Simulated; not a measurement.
Bulk crystal (ZrAg) after relaxation:

```
Zr Ag
1.0
     3.44469    0.00000    0.00000
     0.00000    3.44469    0.00000
     0.00000    0.00000    6.53096
Zr Ag
2 2
Direct
  0.00000 0.50000 0.64465
  0.50000 0.00000 0.35535
  0.00000 0.50000 0.11316
  0.50000 0.00000 0.88684
```

Miller indices refer to the conventional cell of P4/nmm (No. 129), a = 3.445 Å, b = 3.445 Å, c = 6.531 Å, α = 90.00°, β = 90.00°, γ = 90.00°.

Consider the (001) slab of 8 planes, 11.2 Å thick with 15 Å of vacuum as cut; outer planes Zr (top) and Zr (bottom), all atoms relaxed.

Level of theory: DFT PBEsol, scalar-relativistic, plane waves, PAW. Plane waves to 420 eV, a k mesh through Γ of 10×10×1 on the computed 8-atom cell and Gaussian smearing (0.10 eV); no spin polarisation. The cell repeats along c with a dipole correction in the vacuum.

(1) Estimate the surface energy (mean of both faces).

(2) Predict the work function.

(3) The top two planes lie 1.582 Å apart in the bulk. How does relaxation change this?

In some of the runs charge leaks into the vacuum, so their work functions can be off.

Answers

(1) 2.49 J/m².

(2) 4.05 eV.

(3) The spacing becomes 1.503 Å (-5.0 %).

Wall-clock times, where recorded: PBEsol single point (2 runs, 4 to 8 atoms), 11 to 51 s each; PBEsol cell relaxation (4 atoms), 1.7 min; PBEsol relaxation (8 atoms), 4.5 min. They ran on one thread (processor not recorded). The times give a sense of scale, and aren't a controlled comparison. The program was a development build.
